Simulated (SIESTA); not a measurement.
The system is PtS.

```
CELL_PARAMETERS angstrom
3.49446 0.00000 0.00000
0.00000 3.49446 0.00000
0.00000 0.00000 6.11629
ATOMIC_POSITIONS crystal
Pt 0.00000 0.50000 0.00000
Pt 0.50000 0.00000 0.50000
S 0.00000 0.00000 0.25000
S 0.00000 0.00000 0.75000
```

The cell comes from a database or a generator and needn't be the stable form of this composition.

Base run:

```yaml
Program: SIESTA 5.4.2
Functional: PBE
Potentials_or_basis: PseudoDojo 0.4 standard (PBE files)
Basis: DZP (energy shift 0.003 Ry; two zetas on semicore shells)
Grid_cutoff: 800 Ry
Energy_shift: 0.003 Ry
k_mesh: 8 × 8 × 5
Occupations: fermi-dirac, width 0.05 eV
Spin: no spin polarisation
```

Its results: band gap on the k mesh 0.24 eV, direct; pressure 4.6 GPa.

Q: The run is repeated on the same cell with these changes: functional from PBE to vdW-DF-cx. What comes out?

A: Band gap on the k mesh 0.23 eV, direct; pressure 1.0 GPa.

Caveats: short orbitals over semicore shells can move pressures by several GPa; spin-orbit coupling is left out, which moves the levels of the heavy elements; the basis of atomic orbitals isn't converged, which shifts pressures, moduli and gaps; an odd mesh through Γ misses points on the zone boundary, where band edges often lie (some runs); the potentials were made for another functional, which shifts forces and pressure (some runs).

Wall-clock times with 4 atoms in the input: PBE single point, 60 s on one thread of Arm Neoverse V1; vdW-DF-cx band structure, 89 s on one thread of Arm Neoverse V2. Launch command: `siesta < PtS.fdf > PtS.out 2>&1`. This isn't a like-for-like benchmark. The hosts were shared, so the times are rough.
